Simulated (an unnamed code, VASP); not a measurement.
This is a calculation of LiBr for VASP 6.6.1.

Contents of INCAR:

```
PREC = Accurate
ENCUT = 520
EDIFF = 1E-7
ISMEAR = -1
SIGMA = 0.05
LREAL = False
LASPH = True
NELM = 100
ALGO = Normal
ISIF = 2
LWAVE = False
LCHARG = False
GGA = PE
NBANDS = 18
```

The input KPOINTS:

```
Automatic mesh
0
Gamma
  8 8 4
```

The input POSCAR:

```
LiBr
1.0
    4.1672881415      0.0000000000      0.0000000000
   -2.0836440708      3.6089773954      0.0000000000
    0.0000000000      0.0000000000      6.7376192155
Br Li
2 2
Direct
    0.3333333333      0.6666666667      0.9981227600
    0.6666666667      0.3333333333      0.4981227600
    0.3333333333      0.6666666667      0.3768752400
    0.6666666667      0.3333333333      0.8768752400
```

Potentials or basis: VASP PAW PBE potentials, release 64 (Br, Li_sv).

Run with:

```bash
$ cat potpaw_PBE.64/Br/POTCAR potpaw_PBE.64/Li_sv/POTCAR > POTCAR
$ mpirun -np 1 vasp_std > vasp.out
```

**Question.** Set up the same calculation for the unnamed code. Potentials there: unnamed-code PAW.

**Answer.** As run (the cutoff follows the program's own potentials):

input.yaml

```yaml
crystal:
  lattice:
    - [4.1672881415, 0.0, 0.0]
    - [-2.0836440708, 3.6089773954, 0.0]
    - [0.0, 0.0, 6.7376192155]
  atoms:
    - { symbol: Br, position: [0.3333333333, 0.6666666667, 0.99812276] }
    - { symbol: Br, position: [0.6666666667, 0.3333333333, 0.49812276] }
    - { symbol: Li, position: [0.3333333333, 0.6666666667, 0.37687524] }
    - { symbol: Li, position: [0.6666666667, 0.3333333333, 0.87687524] }
hamiltonian:
  xc: pbe
  pseudopotentials: { kind: paw }
kpoints:
  mp_grid: { grid: [8, 8, 4] }
scf:
  occupations: { method: fermi_dirac, width: 0.05 }
output:
  forces: true
  stress: true
  eigenvalues: true
```

Potentials or basis: unnamed-code PAW.

Run with:

```console
$ dft run input.yaml --threads 2 --pin off --max-ram 5120MiB --backend cpu --events-out ev --progress --plain --runs-dir out
```

Both were run:

|  | VASP | unnamed code | unnamed code less VASP |
| --- | --- | --- | --- |
| gap on the k mesh at the Fermi level (eV) | 4.96 | 4.95 | -0.005 |
| least direct gap on the mesh (eV) | 4.96 | 4.95 | -0.005 |

 A k mesh can miss the band edges.

How long it took:

|  | VASP | unnamed code |
| --- | --- | --- |
| wall time | not given | 1.7 s |
| run on | 1 core | 2 threads |
| processor | Intel Xeon Platinum 8488C (Sapphire Rapids) | Arm Neoverse V2 |
| launch command | `mpirun -np 1 vasp_std > vasp.out` | `dft run input.yaml --threads 2 --pin off --max-ram 5120MiB --backend cpu --events-out ev --progress --plain --runs-dir out` |

Each time is that of a single run on a shared host, so it is rough. A time includes anything else that the run computed. The unnamed code was a development build.
